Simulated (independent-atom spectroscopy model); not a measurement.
Calculated for a thin film: kinematic factor at the mean atomic weight, Rutherford cross section in the laboratory frame with L'Ecuyer screening, area = atoms × cross section. Energy loss, isotope splitting and nuclear resonances are left out, resolution is ideal, and atoms about as light as the ion give no peak. Conditions: 0.3 MeV ¹H ions, scattering angle 170°.

Question: Which composition gives this spectrum?

```csv
energy (keV),relative intensity
283.3,34.5
287.4,100.0
```

In this model the signal per atom, relative to the largest, is 0.576 for the peak at 283.3, 1.00 for the peak at 287.4.

A. Nb₅Ga₁₃
B. Nb₅Ga₃
C. NbGa₃
D. Nb₃Ga

Answer: B. Assignments: 283.3 Ga, 287.4 Nb. Intensity over signal per atom gives Ga 34.5/0.576 ≈ 60, Nb 100.0/1.00 ≈ 100, in the ratio 3 : 5.
